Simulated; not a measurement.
Fe2B:

```xyz
6
Lattice="-2.5495 2.5495 2.1200 2.5495 -2.5495 2.1200 2.5495 2.5495 -2.1200" Properties=species:S:1:pos:R:3 pbc="T T T"
Fe    1.6980    0.8515    2.1200
Fe   -0.8515    1.6980    2.1200
Fe    0.8515    1.6980    0.0000
Fe    3.4010    0.8515    0.0000
B     0.0000    0.0000    1.0600
B     0.0000    0.0000    3.1800
```

| Property | Result |
| --- | --- |
| Program | unnamed code |
| Task | single point |
| Functional | PBEsol |
| Potentials or basis | built-in PAW |
| Cutoff | 420 eV (not typed: the program's choice for these potentials) |
| k mesh | 8 × 8 × 8 |
| Occupations | fermi-dirac, width 0.05 eV |
| Spin | collinear spin, ferromagnetic start |
| Starting moments | [3.0, 3.0, 3.0, 3.0, 0.0, 0.0] μB |

On this cell: pressure -14.3 GPa; largest force 0.017 eV/Å; net moment 7.38 μB per cell; site moments Fe +1.89; B -0.12 μB; band gap on the k mesh none (metal or under the smearing width).

The same run follows on a disturbed copy (atoms moved at random, drawn with an rms of 0.05 Å):

```xyz
6
Lattice="-2.5495 2.5495 2.1200 2.5495 -2.5495 2.1200 2.5495 2.5495 -2.1200" Properties=species:S:1:pos:R:3 pbc="T T T"
Fe    1.6921    0.8170    2.0962
Fe   -0.8516    1.7212    2.0967
Fe    0.8697    1.6804   -0.0298
Fe    3.4632    0.8497    0.0429
B    -0.0114   -0.0177    1.0866
B    -0.0022   -0.0035    3.1837
```

Problem. What changes?

Solution. The energy (extrapolated to zero smearing) moves by +10.2 meV/atom; pressure -13.7 GPa; largest force 0.981 eV/Å; net moment 7.37 μB per cell; site moments Fe +1.89, +1.91, +1.86, +1.82; B -0.11 μB; band gap on the k mesh none (metal or under the smearing width).

Forces on the atoms (eV/Å):
```
Fe   0.246  0.276  0.164
Fe   0.191 -0.193  0.479
Fe  -0.110  0.068  0.368
Fe  -0.640 -0.060 -0.741
B    0.326 -0.053 -0.098
B   -0.012 -0.038 -0.172
```

Stress tensor (GPa, compression positive):
```
-13.98  -0.14   0.62
 -0.14 -15.32   0.53
  0.62   0.53 -11.68
```

Caveats: the PAW data sets come from PBE, with cores solved anew for the run's functional, which leaves a small shift of forces and pressure.

Of two timed runs behind this (PBEsol single point; inputs of 6 atoms), the shorter took 22 s of wall time and the longer 2.3 min, on one thread of Intel Xeon at 2.3 GHz. Launch command: `dft run input.yaml --threads 1 --pin off --max-ram 3584MiB --backend cpu --events-out ev --progress --plain --runs-dir out`. The hosts were shared, so the times are rough. The program was a development build.
